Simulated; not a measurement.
Method: DFT r2SCAN, scalar-relativistic, plane waves, PAW. All cells share a 500 eV cutoff and Γ-centred k meshes spaced at most 0.3 Å⁻¹ (0.19 for metals, 2π included).

All energies are static (0 K, no zero-point motion). The comparison covers the computed candidates alone. The k mesh leaves about 4 meV/atom of noise in metals. Spin–orbit coupling is left out. No run is spin-polarised.

14 distinct structures were compared, and only named types are asked about.

Which is lower for Tl, the simple hexagonal or the beta-tungsten (A15) structure, and by how much?

The beta-tungsten (A15) structure, by 32 meV/atom. It takes 30.5 Å³/atom against 31.2.

Which is lower for Tl, the samarium (9R) or the hcp structure, and by how much?

The hcp structure, by 10 meV/atom. It takes 30.1 Å³/atom against 30.1.

Which is lower for Tl, the bcc or the dhcp structure, and by how much?

The bcc structure, by 11 meV/atom. It takes 30.1 Å³/atom against 29.9.

Run times: 22 of the runs behind this (r2SCAN cell relaxation) took 17 s to 9.6 min of wall time each (median 95 s), on 1 to 4 threads (processor not recorded). The program was a development build.
